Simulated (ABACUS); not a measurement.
Crystal: BaF2.

```xyz
6
Lattice="4.4554 0.0000 0.0000 -2.2277 3.8585 0.0000 0.0000 0.0000 6.2167" Properties=species:S:1:pos:R:3 pbc="T T T"
Ba    2.2277    1.2862    4.6625
Ba    0.0000    2.5723    1.5542
F     0.0000    2.5723    4.6625
F     2.2277    1.2862    1.5542
F     0.0000    0.0000    0.0000
F     0.0000    0.0000    3.1083
```

The cell comes from a database or a generator and needn't be the stable form of this composition.

| Quantity | Value |
| --- | --- |
| Program | ABACUS 3.10.1 |
| Task | single point |
| Functional | PBEsol |
| Potentials or basis | PseudoDojo NC SR 0.4.1 PBEsol standard |
| Cutoff | 1143 eV |
| Density cutoff | 4572 eV |
| Basis | plane waves |
| k mesh | 7 × 7 × 5 |
| Occupations | fermi-dirac, width 0.05 eV |
| Spin | no spin polarisation |

On this cell: pressure -4.1 GPa; largest force under 0.003 eV/Å; band gap on the k mesh 5.77 eV, direct.

The same run follows on a disturbed copy (atoms moved at random, drawn with an rms of 0.05 Å):

```
Ba F
1.0
     4.45539    0.00000    0.00000
    -2.22770    3.85848    0.00000
     0.00000    0.00000    6.21667
Ba F
2 4
Cartesian
  2.1890 1.3227 4.6203
  -0.0081 2.6007 1.6017
  -0.0041 2.5828 4.6341
  2.1981 1.2891 1.5613
  -0.0217 0.0077 -0.0152
  0.0280 -0.0004 3.1064
```

Question: What does the disturbed cell give?

Answer: The energy moves by +2.5 meV/atom; pressure -4.0 GPa; largest force 0.284 eV/Å; band gap on the k mesh 5.77 eV, direct.

Forces in eV/Å, atoms in the order of the input:
```
Ba   0.113 -0.077  0.249
Ba  -0.089 -0.064 -0.232
F   -0.108  0.080 -0.094
F    0.115  0.094  0.078
F    0.002 -0.020  0.024
F   -0.032 -0.013 -0.024
```

Stress tensor (GPa, compression positive):
```
-4.46 -0.42  0.01
-0.42 -4.62 -0.01
 0.01 -0.01 -2.86
```

Caveats: this release of the barium file is off; spin-orbit coupling is left out, which moves the levels of the heavy elements; an odd mesh through Γ misses points on the zone boundary, where band edges often lie.

Time and hardware: of two timed runs behind this (PBEsol single point; inputs of 6 atoms), the shorter took 35 s of wall time and the longer 3.2 min, on 4 MPI ranks of AMD EPYC 7R43 (Zen 3). Launch command: `OMP_NUM_THREADS=1 mpirun -np 4 abacus > log`. The hosts were shared with other jobs.
